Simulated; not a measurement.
Crystal: NbB2.

```
CELL_PARAMETERS angstrom
3.08600 0.00000 0.00000
-1.54300 2.67255 0.00000
0.00000 0.00000 3.30600
ATOMIC_POSITIONS crystal
Nb 0.00000 0.00000 0.00000
B 0.66667 0.33333 0.50000
B 0.33333 0.66667 0.50000
```

Base run:

- Program: an electronic-structure code
- Functional: PBEsol
- Potentials or basis: built-in PAW
- Cutoff: 420 eV
- Density cutoff: 1680 eV
- k mesh: 10 × 10 × 8
- Occupations: fermi-dirac, width 0.05 eV
- Spin: no spin polarisation
- Hubbard terms: Nb d U = 3 eV

Its results: band gap on the k mesh none (metal or under the smearing width); pressure 1.4 GPa.

Q: The run is repeated on the same cell with these changes: hubbard terms from Nb d U = 3 eV to Nb d U = 6 eV. What comes out?

A: Band gap on the k mesh none (metal or under the smearing width); pressure 2.4 GPa.

Caveats: U without spin polarisation on a metal has little footing; the PAW data sets come from PBE, with cores solved anew for the run's functional, which leaves a small shift of forces and pressure; the U is typed as a test and isn't derived for this compound.

Not every run made on this cell is shown here.

Run times: of two timed runs behind this (PBEsol+U band structure; inputs of 3 atoms), the shorter needed 1.6 s of wall time and the longer 1.7 s, on 2 threads of Intel Xeon 6975P-C (Granite Rapids). The hosts were shared, and the program was a development build.
